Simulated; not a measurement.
The following input was run with an electronic-structure code.

```yaml
crystal:
  lattice:
    - [4.168603065, 0.0, 0.0]
    - [0.0, 4.168603065, 0.0]
    - [0.0, 0.0, 7.656125265]
  atoms:
    - { symbol: Sr, position: [0.5, 0.0, 0.2263523547] }
    - { symbol: Sr, position: [0.0, 0.5, 0.7736476453] }
    - { symbol: Cl, position: [0.5, 0.0, 0.6443271545] }
    - { symbol: Cl, position: [0.0, 0.5, 0.3556728455] }
    - { symbol: F, position: [0.0, 0.0, 0.0] }
    - { symbol: F, position: [0.5, 0.5, 0.0] }
basis:
  ecutwfc: 420
kpoints:
  mp_grid: { grid: [6, 6, 4] }
hamiltonian:
  xc: pbesol
scf:
  occupations: { method: gaussian, width: 0.02 }
output:
  forces: true
  stress: true
  eigenvalues: true
```

It can be run as
```bash
dft run input.yaml --threads 1 --pin off --backend cpu --events-out ev --progress --plain --runs-dir out  # memory cap (--max-ram) not shown
```

Computed with DFT PBEsol, scalar-relativistic, plane waves, PAW.

Part of what the program printed, abridged (final results; tables in files aren't shown):

```
SCF 1 converged in 7 iterations: F = -10720.138780 eV  dr2 = 4.29e-9
SCF converged after 7 iterations
Free energy (F): -10720.138780 eV
Harris-Foulkes:  -10720.138780 eV  (|F-HF|=1.32e-9)
Internal energy: -10720.138780 eV  (E = F + TS)
E sigma→0 (E₀):  -10720.138780 eV
Fermi energy:    5.805546 eV
--- Per-component energies (eV) ---
  E_band       = -295.235210
  E_kinetic    = 1217.636136
  E_local      = -3104.742339  (includes V_loc(G=0)·N_el)
  E_nonlocal   = 610.964819
  E_hartree    = 978.780267
  E_xc         = -712.055210
  E_vxc        = -767.884879  (∫ρ·V_xc dr)
  E_paw        = -6959.159127  (= ΣΔE_a)
  E_vpaw       = -208.775587  (= ΣTr[D̂ρ^β])
  E_aug_tail   = 0.004226  (compensation charges beyond the density's cutoff)
  E_ewald      = -2752.077997
  E_core_change = 0.510444  (= ΣΔE_core)
  E_smearing   =  0.000000  (= −TS)
--- Forces (eV/Å), atoms counted from 1 ---
  atom   1  Sr     0.00000000     0.00000000    -1.82942250
  atom   2  Sr     0.00000000     0.00000000     1.82942250
  atom   3  Cl     0.00000000     0.00000000    -0.15799958
  atom   4  Cl     0.00000000     0.00000000     0.15799958
  atom   5  F      0.00000000     0.00000000     0.00000000
  atom   6  F      0.00000000     0.00000000     0.00000000
--- Stress (GPa, compression-positive) ---
       -4.836666       0.000000       0.000000
        0.000000      -4.836666       0.000000
        0.000000       0.000000     -10.035555
  P = ⅓ Tr σ = -6.5696 GPa (-65.696 kbar)
--- Band table (eV; the first three rows and the last of 30) ---
  k-point 0: bands = ["-28.9303", "-28.9218", "-16.0628", "-15.6807", "-10.9611", "-10.9097", "-10.9097", "-10.8808", "-10.8808", "-10.8635", "-9.5004", "-9.3824", "1.4053", "1.6326", "1.9052", "1.9052", "2.0350", "2.0350", "2.1680", "2.6232", "2.6232", "3.1458", "3.1678", "3.1678", "8.4019", "8.5299", "9.7616", "10.6009", "10.8828"]
  k-point 1: bands = ["-28.9297", "-28.9223", "-16.0628", "-15.6807", "-11.0189", "-10.9071", "-10.9071", "-10.8835", "-10.8835", "-10.7959", "-9.5154", "-9.3770", "1.2419", "1.9033", "1.9033", "1.9383", "2.0153", "2.0153", "2.1658", "2.6665", "2.6665", "2.9232", "3.1495", "3.1495", "8.5654", "8.8480", "9.5126", "10.4699", "10.9368"]
  k-point 2: bands = ["-28.9291", "-28.9230", "-16.0629", "-15.6807", "-11.0530", "-10.9036", "-10.9036", "-10.8870", "-10.8870", "-10.7518", "-9.5300", "-9.3724", "1.1582", "1.9014", "1.9014", "1.9974", "1.9974", "2.1637", "2.4265", "2.4430", "2.7112", "2.7112", "3.1285", "3.1285", "8.9767", "9.0218", "9.3385", "10.0261", "11.1605"]
  k-point 29: bands = ["-28.9095", "-28.9095", "-15.8984", "-15.8984", "-11.0323", "-11.0323", "-10.9042", "-10.9042", "-10.8966", "-10.8966", "-9.4283", "-9.4283", "1.2183", "1.2183", "1.3051", "1.3051", "2.2561", "2.2561", "2.3182", "2.3182", "2.6018", "2.6018", "3.2091", "3.2091", "10.9880", "10.9880", "11.5313", "11.5313", "11.6637"]
```

The run converged.

Run time: the PBEsol single point behind this (6 atoms in its input) took 7.2 s (wall time) on one thread (processor not recorded). The program was a development build.
